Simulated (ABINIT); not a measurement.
Si, 2 atoms in the cell. Symmetry: Fd-3m, No. 227, cubic system. The conventional cell has a = 5.444 Å, b = 5.444 Å, c = 5.444 Å, α = 90.00°, β = 90.00°, γ = 90.00°. Si (site symmetry -43m) has 4 Si at 2.36 Å as nearest neighbours. 

| Property | Result |
| --- | --- |
| Program | ABINIT 10.8.3 (patched build) |
| Task | relaxation of cell and atoms |
| Functional | LDA |
| Potentials or basis | PseudoDojo NC SR LDA v0.4.1 standard |
| Cutoff | 435 eV |
| k mesh | 6 × 6 × 6 |
| Occupations | fermi-dirac, width 0.05 eV |
| Spin | no spin polarisation |
| Cell freedom (optcell) | 2 |
| Optimiser (ionmov) | 2 |
| Cutoff smearing ecutsm (Ha) | 0.5 |
| Force stop (Ha/bohr) | 2e-05 |

Potentials or basis: PseudoDojo NC SR LDA v0.4.1 standard.

Launch:

```sh
$ abinit run.abi > log 2>&1
```

Hardware: 1 thread of Intel(R) Xeon(R) Platinum 8259CL CPU @ 2.50GHz (Skylake/Cascade Lake), on a shared host.

**Question.** Estimate the wall time of this run.

**Answer.** Wall time 15 s on 1 thread of Intel(R) Xeon(R) Platinum 8259CL CPU @ 2.50GHz (Skylake/Cascade Lake), with other jobs on the host, peak memory 0.06 GiB. Counts: scf iterations 25, mpi ranks 1, k points 16, bands 8, plane waves 1063, ion steps 4.
